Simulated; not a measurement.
ZrSeS: the effect of functional

Crystal: ZrSeS.

```
Zr Se S
1.0
     3.69934    0.00000    0.00000
    -1.84967    3.20372    0.00000
     0.00000    0.00000    6.15056
Zr Se S
1 1 1
Direct
  0.00000 0.00000 0.01251
  0.66667 0.33333 0.75338
  0.33333 0.66667 0.23411
```

The cell comes from a database or a generator and needn't be the stable form of this composition.

The cell isn't the ideal one: volume scaled by 0.96.

Alike in all runs:

```yaml
Program: an electronic-structure code
Task: single point
Potentials_or_basis: built-in PAW
k_mesh: 8 × 8 × 5
Occupations: fermi-dirac, width 0.05 eV
Spin: no spin polarisation
```

One run gave: gap on the mesh 0.59 eV; pressure 0.9 GPa; largest force 0.38 eV/Å. Which functional did it use?
A. PBEsol
B. LDA
C. r2SCAN

A.

```tsv
functional	cutoff	gap on the mesh (eV)	pressure (GPa)	largest force (eV/Å)
LDA	420 eV (not typed: the program's choice for these potentials)	0.56	-1.1	0.21
PBEsol	420 eV (not typed: the program's choice for these potentials)	0.59	0.9	0.38
r2SCAN	500 eV (not typed: the program's choice for these potentials)	0.97	3.8	0.47
```

Caveats: odd divisions of the mesh miss points on the zone boundary, where band edges often lie, so the gap on the mesh can be too wide; the PAW data sets come from PBE, with cores solved anew for the run's functional, which leaves a small shift of forces and pressure; this functional lacks dispersion, which binds the layers, so the pressure and a relaxed spacing across them are unreliable (some runs).

A k mesh can miss the band edges.

Wall times with 3 atoms in the input: LDA single point, 3.5 s; PBEsol single point, 4.8 s; r2SCAN single point, 9 s. They ran on one thread of Intel Xeon at 2.3 GHz. Launch command: `dft run input.yaml --threads 1 --pin off --max-ram 3584MiB --backend cpu --events-out ev --progress --plain --runs-dir out`. The times give a sense of scale, and aren't a controlled comparison. The hosts were shared with other jobs. The program was a development build.
